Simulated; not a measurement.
All numbers below come from DFT PBE, scalar-relativistic, plane waves, PAW. Settings: cutoff 420 eV, Γ-centred meshes no coarser than 0.19 Å⁻¹ for metals and 0.3 Å⁻¹ for insulators (2π included), Gaussian smearing.

These are static lattice energies at zero pressure. The comparison covers the computed candidates alone. For metals, differences of a few meV/atom aren't resolved. No run is spin-polarised.

5 distinct structures were compared, and only named types are asked about.

(1) Which is lower for In₂O₃, the A-type sesquioxide or the corundum structure, and by how much?

Results:

(1) The corundum structure, by 135 meV/atom. It takes 13.2 Å³/atom against 13.0.

Run times: 8 of the runs behind this needed 20 s to 4.9 min of wall time each (median 82 s), on 1 to 2 threads of various AMD EPYC, Arm Neoverse and Intel Xeon processors (where recorded). Some shared hosts; development build.
